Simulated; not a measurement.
# Ta2C: response to strain

Aim: deform Ta2C (equal xx and yy strain of -2 %) and compute stress, forces and field gradients with LAPW, PAW and all-electron datasets made for the crystal.

Method: DFT LDA, scalar-relativistic.

**1. The structure to begin with**

It takes space group P-3m1 (No. 164, trigonal). The conventional cell has a = 3.106 Å, b = 3.106 Å, c = 4.946 Å, α = 90.00°, β = 90.00°, γ = 120.00°. Around Ta (site symmetry 3m) lie 3 C at 2.18 Å. C (site symmetry -3m) has 6 Ta at 2.18 Å in its first shell of neighbours.

Structure file:

```cif
data_structure
_symmetry_space_group_name_H-M 'P-3m1'
_symmetry_Int_Tables_number 164
_cell_length_a 3.1059
_cell_length_b 3.1059
_cell_length_c 4.9464
_cell_angle_alpha 90.000
_cell_angle_beta 90.000
_cell_angle_gamma 120.000
_cell_volume 41.32
loop_
_atom_site_label
_atom_site_type_symbol
_atom_site_symmetry_multiplicity
_atom_site_Wyckoff_symbol
_atom_site_fract_x
_atom_site_fract_y
_atom_site_fract_z
_atom_site_occupancy
Ta1 Ta 2 d 0.33333 0.66667 0.25201 1
C1 C 1 a 0.00000 0.00000 0.00000 1
```

The file gives the conventional cell by its symmetry; the runs use the cell typed in the input.

Atoms are numbered in the order of the input: Ta1, Ta2, C3.

**2. The deformed structure**

Space group P-3m1 before, P-3m1 after.

**3. LAPW, all electrons**

Contents of input.yaml:

```yaml
crystal:
  lattice:
    - [3.0437827207, 0.0, 0.0]
    - [-1.5218913604, 2.6359931597, 0.0]
    - [0.0, 0.0, 4.9464]
  atoms:
    - { symbol: Ta, position: [0.3333333333, 0.6666666667, 0.25201] }
    - { symbol: Ta, position: [0.6666666667, 0.3333333333, 0.74799] }
    - { symbol: C, position: [0.0, 0.0, 0.0] }
kpoints:
  mp_grid: { grid: [15, 15, 8] }
  band_path:
    path:
      - [0.0, 0.0, 0.0]
      - [0.5, 0.0, 0.0]
      - [0.3333333333, 0.3333333333, 0.0]
      - [0.0, 0.0, 0.0]
      - [0.0, 0.0, 0.5]
      - [0.5, 0.0, 0.5]
      - [0.3333333333, 0.3333333333, 0.5]
      - [0.0, 0.0, 0.5]
      - [0.5, 0.0, 0.5]
    npoints: 5
scf:
  occupations: { method: fermi_dirac, width: 0.03 }
hamiltonian:
  xc: lda
  pseudopotentials: { kind: all_electron, lapw: { basis_error: 0.001 } }
output:
  forces: true
  stress: true
  eigenvalues: true
```

Run with:

```console
$ dft run input.yaml --threads 1 --pin off --max-ram 4096MiB --backend cpu --events-out ev --progress --plain --runs-dir out
```

Standard output, cut to the lines that bear on the results:

```text
LAPW: plane waves up to 9.644 Å⁻¹, error target 1.0e-3 eV per atom; small_component_spin mean_spin; C in spheres of 0.880 Å, 6 of its electrons in bands, Dirac shells []; Ta in spheres of 1.275 Å, 43 of its electrons in bands, Dirac shells []
[...]
Pseudopotentials: kind: all_electron
Pseudopotential: Ta, LAPW, valence charge 43, Koelling and Harmon's equation, gaussian nucleus
Pseudopotential: C, LAPW, valence charge 6, Koelling and Harmon's equation, gaussian nucleus
Functional definition: SPW92
[...]
Crystal: 3 atoms, lattice volume = 39.687 Å³
Basis set: ecut = 354.375007991301 eV, 603 PW (Γ), exchange–correlation at level 2
Bands: 56, of which v1, the nominal top of the filled ones, is band 46 counted from 1 (45 counted from 0)
Symmetry: 12 space group operations
Space group: P-3m1 (ITA 164), of the structure as read, at distance tolerance 3.4e-5 Å
k-points: 192 of 1800
[...]
SCF iter   1: F=—  HF=-849672.605319 eV  |F-HF|=—  |Δ(HF+E_count)|=         —  Δρ=1.09e-1  dr2=7.35e0  ethr=7.98e-3  ⟨swp⟩=2.0  Hψ=66717  notcnv=0
[...]
the basis was enlarged: its passes take 402.9 KiB over the memory plan, 1 of 1 planned eigensolver slots
[...]
SCF iter  11: F=-849670.163499 eV  HF=-849670.163499 eV  |F-HF|=9.55e-9  |Δ(HF+E_count)|=   6.23e-8  Δρ=4.28e-6  dr2=1.11e-8  ethr=1.60e-10  ⟨swp⟩=2.1  Hψ=31482  notcnv=0
[...]
NSCF: frozen V_eff on 41 k-points
SCF converged after 11 iterations
Free energy (F): -849670.163499 eV
[...]
E sigma→0 (E₀):  -849670.162422 eV
Entropy (-TS):   -0.002154 eV (-0.718 meV/atom)
Fermi energy:    24.596457 eV
[...]
--- Forces (eV/Å), atoms counted from 1 ---
  atom   1  Ta    -0.00000000     0.00000000     0.22631366
  atom   2  Ta     0.00000000    -0.00000000    -0.22631366
  atom   3  C      0.00000000     0.00000000     0.00000000
[...]
--- Stress (GPa, compression-positive) ---
        5.917272      -0.000000      -0.000000
       -0.000000       5.917272       0.000000
       -0.000000       0.000000      -2.295428
  P = ⅓ Tr σ = 3.1797 GPa (31.797 kbar)
--- Band table (eV; the first three rows and the last of 192) ---
[...]
```

Run time: 3.2 min. Hardware: 1 thread of Arm Neoverse V1, shared host; peak memory 1.2 GiB.

Read from it: pressure 3.18 GPa; no gap; largest force 0.226 eV/Å.

**4. Frozen-core PAW**

Contents of input.yaml:

```yaml
crystal:
  lattice:
    - [3.0437827207, 0.0, 0.0]
    - [-1.5218913604, 2.6359931597, 0.0]
    - [0.0, 0.0, 4.9464]
  atoms:
    - { symbol: Ta, position: [0.3333333333, 0.6666666667, 0.25201] }
    - { symbol: Ta, position: [0.6666666667, 0.3333333333, 0.74799] }
    - { symbol: C, position: [0.0, 0.0, 0.0] }
kpoints:
  mp_grid: { grid: [15, 15, 8] }
scf:
  occupations: { method: fermi_dirac, width: 0.03 }
hamiltonian:
  xc: lda
  pseudopotentials: { kind: paw }
output:
  forces: true
  stress: true
  eigenvalues: true
  efg: { contact_densities: true }
  write_density: true
  write_potential: true
  elf: true
  volumetric_format: npy
```

Run with:

```console
$ dft run input.yaml --threads 1 --pin off --max-ram 4096MiB --backend cpu --events-out ev --progress --plain --runs-dir out
```

Standard output:

```text
Ta: output.efg is read without spin–orbit coupling, which moves field gradients at and beside such atoms by some per cent and up to a factor of two; PAW files take it under magnetization.noncollinear and magnetization.spin_orbit
Engine: dft
Pseudopotentials: kind: paw
Pseudopotential: Ta, paw, valence charge 13, recommended cutoff 420 eV (normal)
Pseudopotential: C, paw, valence charge 4, recommended cutoff 420 eV (normal)
[... 1 set-up line as earlier in the session ...]
  exchange = slater_x
  correlation = pw_c
Crystal: 3 atoms, lattice volume = 39.687 Å³
Basis set: ecut = 420 eV, 785 PW (Γ)
Bands: 19, of which v1, the nominal top of the filled ones, is band 15 counted from 1 (14 counted from 0)
[... 2 set-up lines as earlier in the session ...]
k-points: 192 of 1800
Non-local potential: Ta, projectors of the file, l = 0: 3, l = 1: 2, l = 2: 2, l = 3: 1
Non-local potential: C, projectors of the file, l = 0: 2, l = 1: 2, l = 2: 1
PAW form: soft (Blöchl's): semilocal exchange-correlation on the pseudo side does not see the compensation charge
PAW frozen core: Ta, regenerated for the run's functional, and the local potential with it (the file was generated under x = pbe(κ = 0.804, μ = 0.2195149727645171), c = pbe(β = 0.06672455060314922))
PAW frozen core: C, regenerated for the run's functional, and the local potential with it (the file was generated under x = pbe(κ = 0.804, μ = 0.2195149727645171), c = pbe(β = 0.06672455060314922))
PAW one-centre angular grid: Ta, 590 points (default); XC on 64 Gauss nodes
PAW one-centre angular grid: C, 110 points (default); XC on 64 Gauss nodes
Initial density: superposition of atomic densities (neutral atoms: chi_scale 0, normalization atom), corrected by the library's trained network
Initial wavefunctions: pseudopotential atomic-orbital guess
Functional: x = slater, c = lda
SCF iter   1: F=—  HF=-19610.144113 eV  |F-HF|=—  |Δ(HF+E_count)|=         —  Δρ=7.19e-3  dr2=1.33e-2  ethr=1.77e-3  ⟨swp⟩=6.0  Hψ=17395  notcnv=0
preconditioner: auto → Kerker (q_TF=auto, 2.604 Å⁻¹)  [metal: Δε(μ)=0.027 eV  Ē_g=7.304 eV  σ=0.030 eV  W_gap=0.22  n_scr=10 (ndim 8)  ℏωp=22.1 eV  f_vac=0.000  D(μ)=0.71/eV (n_scr^D=2)]
SCF iter   2: F=—  HF=-19610.140986 eV  |F-HF|=—  |Δ(HF+E_count)|=   3.13e-3  Δρ=4.04e-3  dr2=4.54e-3  ethr=4.43e-5  ⟨swp⟩=1.5  Hψ=5304  notcnv=0
SCF iter   3: F=—  HF=-19610.139674 eV  |F-HF|=—  |Δ(HF+E_count)|=   1.31e-3  Δρ=7.83e-4  dr2=2.53e-4  ethr=1.51e-5  ⟨swp⟩=2.3  Hψ=4258  notcnv=0
SCF iter   4: F=—  HF=-19610.139597 eV  |F-HF|=—  |Δ(HF+E_count)|=   7.67e-5  Δρ=2.16e-4  dr2=1.41e-5  ethr=8.42e-7  ⟨swp⟩=2.5  Hψ=4823  notcnv=0
SCF iter   5: F=—  HF=-19610.139594 eV  |F-HF|=—  |Δ(HF+E_count)|=   3.70e-6  Δρ=2.99e-5  dr2=4.80e-7  ethr=4.71e-8  ⟨swp⟩=2.1  Hψ=4501  notcnv=0
SCF iter   6: F=-19610.139594 eV  HF=-19610.139594 eV  |F-HF|=2.10e-8  |Δ(HF+E_count)|=   1.00e-7  Δρ=6.87e-6  dr2=3.20e-8  ethr=3.33e-10  ⟨swp⟩=9.7  Hψ=24464  notcnv=0
SCF 1 converged in 6 iterations: F = -19610.139594 eV  dr2 = 3.20e-8
SCF converged after 6 iterations
Free energy (F): -19610.139594 eV
Harris-Foulkes:  -19610.139594 eV  (|F-HF|=2.10e-8)
Internal energy: -19610.137448 eV  (E = F + TS)
E sigma→0 (E₀):  -19610.138521 eV
Entropy (-TS):   -0.002145 eV (-0.715 meV/atom)
Fermi energy:    18.951244 eV
--- Per-component energies (eV) ---
  E_band       = -175.153391
  E_kinetic    = 826.910579
  E_local      = -1156.841929  (includes V_loc(G=0)·N_el)
  E_nonlocal   = 68.390423
  E_hartree    = 401.077807
  E_xc         = -484.356711
  E_vxc        = -471.242474  (∫ρ·V_xc dr)
  E_paw        = -16390.045246  (= ΣΔE_a)
  E_vpaw       = -244.524048  (= ΣTr[D̂ρ^β])
  E_aug_tail   = 0.000269  (compensation charges beyond the density's cutoff)
  E_ewald      = -2875.853278
  E_core_change = 0.580638  (= ΣΔE_core)
  E_smearing   = -0.002145  (= −TS)
  E_closure    = -0.000000  (closes the sum)
  Σ components = -19610.139594   (vs F -19610.139594, Δ=0.00e0)
--- Forces (eV/Å), atoms counted from 1 ---
  atom   1  Ta    -0.00000000     0.00000000     0.23589689
  atom   2  Ta     0.00000000    -0.00000000    -0.23589689
  atom   3  C      0.00000000     0.00000000     0.00000000
  max |Σ_I F_I| component: 1.31e-31 eV/Å
--- Stress (GPa, compression-positive) ---
        6.103800      -0.000000       0.000000
       -0.000000       6.103800       0.000000
       -0.000000       0.000000      -2.063807
  P = ⅓ Tr σ = 3.3813 GPa (33.813 kbar)
--- PAW observables at the nuclei: V_zz in 10²¹ V/m², potentials from the cell's mean, atoms counted from 1 ---
  atom   1  Ta V_zz =    -5.941899   η = 0.0000   by run symmetry: allowed
            electrostatic potential = -14501.540818 V   contact ρ = 8123710.574709 e/Å³
  atom   2  Ta V_zz =    -5.941899   η = 0.0000   by run symmetry: allowed
            electrostatic potential = -14501.540818 V   contact ρ = 8123710.574709 e/Å³
  atom   3  C  V_zz =    +0.077111   η = 0.0000   by run symmetry: allowed
            electrostatic potential = -431.205905 V   contact ρ = 852.570335 e/Å³
--- Band table (eV; the first three rows and the last of 192) ---
  k-point 0: bands = ["-48.6742", "-48.5988", "-15.7545", "-14.9463", "-14.9463", "-14.8336", "-14.8336", "-14.7848", "5.9544", "11.9197", "15.3431", "15.3431", "16.0355", "18.7358", "19.4621", "19.4621", "20.2785", "20.2785", "21.4270"]
  k-point 1: bands = ["-48.6713", "-48.6017", "-15.7204", "-14.9421", "-14.9421", "-14.8379", "-14.8379", "-14.8241", "6.0240", "11.8166", "15.3051", "15.3051", "16.1068", "18.5672", "19.3239", "19.3239", "20.4350", "20.4350", "21.6602"]
  k-point 2: bands = ["-48.6632", "-48.6099", "-15.6225", "-14.9344", "-14.9300", "-14.9300", "-14.8500", "-14.8500", "6.2016", "11.5572", "15.2191", "15.2191", "16.3213", "18.1703", "19.0399", "19.0399", "20.9228", "20.9228", "22.1180"]
  k-point 191: bands = ["-48.5821", "-48.5821", "-15.5517", "-15.5517", "-15.4403", "-15.3925", "-14.9528", "-14.9528", "8.0301", "13.0929", "13.0929", "14.7592", "17.3326", "17.9001", "17.9001", "20.2021", "21.5463", "21.5463", "24.3216"]
```

Run time: 11 s. Hardware: 1 thread of Arm Neoverse V1, shared host; peak memory 0.44 GiB.

In short: pressure 3.38 GPa; no gap; largest force 0.236 eV/Å; Vzz Ta1 -5.94 (η = 0.00), C3 0.08 (η = 0.00) (10²¹ V/m²).

Density in a lattice plane of the grid's cell (edges 3.04 and 4.95 Å, at 0.000 of the third edge), which holds C.

Ten even steps from ' ' (0.15 e/Å³) to '@' (1.79 e/Å³):
```
@@@@##++::....  ....::++##@@
####++--::..........::--++##
====--::....::::::....::--==
::........::--==--::........
      ....--==++==--....    
        ..::======::..      
          ..::::::..        
            ......          
                            
                            
                            
            ......          
          ..::::::..        
        ..::======::..      
      ....--==++==--....    
::........::--==--::........
====--::....::::::....::--==
####++--::..........::--++##
@@@@##++::....  ....::++##@@
@@@@%%++--..      ..--++%%@@
```
Columns run along the first of these edges and rows up along the second, over one cell in 14 and 20 even steps from the bottom left corner. Atoms in the plane (fractional): C at (0.00, 0.00).

ELF in the same plane.

Ten even steps from '0' (0.01) to '9' (0.76):
```
24898532358984
88996321236998
99863222223689
88632234322368
65422345432245
54322345432234
44322233322234
55432222222345
55544433344455
55555444445555
55544433344455
55432222222345
44322233322234
54322345432234
65422345432245
88632234322368
99863222223689
88996321236998
24898532358984
01799643469971
```
Columns run along the first of these edges and rows up along the second, over one cell in 14 and 20 even steps from the bottom left corner. Atoms in the plane (fractional): C at (0.00, 0.00).

Both are smooth fields of the valence electrons: close to the nuclei they are not physical.

Maxima of ELF outside the ion cores: 0.77 in the shell around C, 0.7 Å from C; 0.74 between the atoms, 1.7 Å from Ta.

**5. All-electron PAW on datasets made for the crystal**

input.yaml: that of step 4 with these lines changed.

```diff
@@ -15,3 +15,3 @@
   xc: lda
-  pseudopotentials: { kind: paw }
+  pseudopotentials: { kind: all_electron, datasets: crystal }
 output:
@@ -21,5 +21 @@
   efg: { contact_densities: true }
-  write_density: true
-  write_potential: true
-  elf: true
-  volumetric_format: npy
```

Run with:

```console
$ dft run input.yaml --threads 1 --pin off --max-ram 4096MiB --backend cpu --events-out ev --progress --plain --runs-dir out
```

Standard output, cut to the lines that bear on the results:

```text
[...]
band count auto-derived: 39 (N_el = 58.0; filled up to band 29; 35 by the electrons, moments and atoms)
Ta: output.efg is read without spin–orbit coupling, which moves field gradients at and beside such atoms by some per cent and up to a factor of two; PAW files take it under magnetization.noncollinear and magnetization.spin_orbit
[...]
[... 1 set-up line as earlier in the session ...]
Pseudopotential: Ta, paw, valence charge 27, recommended cutoff 480 eV (normal), Koelling and Harmon's equation, gaussian nucleus
Pseudopotential: C, paw, valence charge 4, recommended cutoff 480 eV (normal), Koelling and Harmon's equation, gaussian nucleus
[... 1 set-up line as earlier in the session ...]
[...]
Crystal: 3 atoms, lattice volume = 39.687 Å³
Basis set: ecut = 480 eV, 965 PW (Γ)
Bands: 39, of which v1, the nominal top of the filled ones, is band 29 counted from 1 (28 counted from 0)
[... 1 set-up line as earlier in the session ...]
[...]
  atom   1  Ta    -0.00000000     0.00000000     0.22687108
  atom   2  Ta     0.00000000    -0.00000000    -0.22687108
  atom   3  C      0.00000000    -0.00000000     0.00000000
[...]
--- Stress (GPa, compression-positive) ---
        5.914902      -0.000000      -0.000000
       -0.000000       5.914902       0.000000
        0.000000       0.000000      -2.297086
  P = ⅓ Tr σ = 3.1776 GPa (31.776 kbar)
--- PAW observables at the nuclei: V_zz in 10²¹ V/m², potentials from the cell's mean, atoms counted from 1 ---
  atom   1  Ta V_zz =    -5.844708   η = 0.0000   by run symmetry: allowed
            electrostatic potential = -14495.413020 V   contact ρ = 8119578.981252 e/Å³
  atom   2  Ta V_zz =    -5.844708   η = 0.0000   by run symmetry: allowed
            electrostatic potential = -14495.413020 V   contact ρ = 8119578.981252 e/Å³
  atom   3  C  V_zz =    +0.069211   η = 0.0000   by run symmetry: allowed
            electrostatic potential = -429.112661 V   contact ρ = 852.717127 e/Å³
--- Band table (eV; the first three rows and the last of 192) ---
[...]
```

Wall time 1.7 min (1 thread of Arm Neoverse V1, shared host); peak memory 1.6 GiB.

This run gives: pressure 3.18 GPa; no gap; largest force 0.227 eV/Å; Vzz Ta1 -5.84 (η = 0.00), C3 0.07 (η = 0.00) (10²¹ V/m²).

**6. Side by side**

Stress (GPa, compression positive):

| method | xx | yy | zz | yz | xz | xy |
| --- | --- | --- | --- | --- | --- | --- |
| LAPW | 5.92 | 5.92 | -2.30 | 0.00 | 0.00 | 0.00 |
| PAW | 6.10 | 6.10 | -2.06 | 0.00 | 0.00 | 0.00 |
| crystal datasets | 5.91 | 5.91 | -2.30 | 0.00 | 0.00 | 0.00 |

Forces (eV/Å):

```
atom  LAPW x  LAPW y  LAPW z  PAW x  PAW y   PAW z  crystal datasets x  crystal datasets y  crystal datasets z
 Ta1   0.000   0.000   0.226  0.000  0.000   0.236               0.000               0.000               0.227
 Ta2   0.000   0.000  -0.226  0.000  0.000  -0.236               0.000               0.000              -0.227
  C3   0.000   0.000   0.000  0.000  0.000   0.000               0.000               0.000               0.000
```

| method | pressure (GPa) | largest force (eV/Å) | Vzz Ta1 (10²¹ V/m²) | Vzz C3 (10²¹ V/m²) | SCF cycles, by the record's count |
| --- | --- | --- | --- | --- | --- |
| LAPW | 3.18 | 0.226 | – | – | 11 |
| PAW | 3.38 | 0.236 | -5.94 | 0.08 | 6 |
| crystal datasets | 3.18 | 0.227 | -5.84 | 0.07 | 11 |

**7. Summary of results**

| quantity | value |
| --- | --- |
| pressure | LAPW 3.18, PAW 3.38, crystal datasets 3.18 GPa |
| largest shear or deviatoric stress (LAPW) | 5.48 GPa |

In words: The largest part of the stress beyond the pressure is 5.48 GPa in size, in the zz component; the atoms are carried along and not relaxed. No run of the undeformed cell stands beside it, so pressure and stress hold what the given cell had before the change, as far as its symmetry allows. PAW: stress within 0.24 GPa of LAPW, forces within 10 meV/Å. Crystal datasets: stress within 0.01 GPa of LAPW, forces within 1 meV/Å. Spin-orbit coupling is left out, though the cell holds Ta; in elements this heavy it can shift bands and gaps by tenths of an eV.
